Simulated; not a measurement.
## NiI2 under changes of volume

One of the cells (28.618 Å³/atom); the others are scaled copies at fixed shape and fractional positions:

```
I Ni
1.0
     1.94600    1.12352    6.54467
    -1.94600    1.12352    6.54467
     0.00000   -2.24705    6.54467
I Ni
2 1
Direct
  0.75000 0.75000 0.75000
  0.25000 0.25000 0.25000
  0.00000 0.00000 0.00000
```

| Item | Value |
| --- | --- |
| Program | unnamed code |
| Functional | LDA |
| Potentials or basis | built-in PAW |
| Cutoff | 420 eV (not typed: the program's choice for these potentials) |
| k mesh | 8 × 8 × 8 |
| Occupations | fermi-dirac, width 0.05 eV |
| Spin | collinear spin, ferromagnetic start |
| Starting moments | [0.0, 0.0, 1.0] μB |

```tsv
volume (Å³/atom)	energy over the lowest point (meV/atom)	pressure (GPa)	moment (μB per cell)	largest force (eV/Å)
26.901	0.00	-4.0	1.49	0.959
27.473	15.20	-4.6	1.59	1.038
28.046	32.32	-5.1	1.68	1.111
28.618	?	?	?	?
29.191	71.93	-6.1	1.80	1.237
29.763	94.19	-6.5	1.83	1.291
30.335	117.89	-6.9	1.86	1.339
```

What does the run at 28.618 Å³/atom give?

Energy over the lowest point 51.26 meV/atom; pressure -5.6 GPa; moment 1.74 μB per cell; largest force 1.177 eV/Å.

Worked out: A Birch-Murnaghan fit of order 3 (a polynomial in V^(-2/3)) to the other rows has no minimum within the range. It gives 51.26 meV/atom at 28.618 Å³/atom, against the run's 51.26, and -dE/dV = -5.5 GPa, against -5.6. A parabola through the other rows of the moment, of slope 0.107 μB per Å³/atom there, gives 1.75 μB, against the run's 1.74.

Energies are extrapolated to zero smearing.

Caveats: the PAW data sets come from PBE, with cores solved anew for the run's functional, which leaves a small shift of forces and pressure; forces of over 1 eV/Å show positions far from the minimum, so gaps and moduli don't describe the material at rest (some runs).

Run times: 7 timed runs behind this (LDA single point; inputs of 3 atoms) needed 42 to 54 s of wall time each (median 47 s), on 2 threads of AMD EPYC (Zen 3). Launch command: `dft run input.yaml --threads 2 --pin off --max-ram 5632MiB --backend cpu --events-out ev --progress --plain --runs-dir out`. The hosts were shared, so the times are rough. The program was a development build.
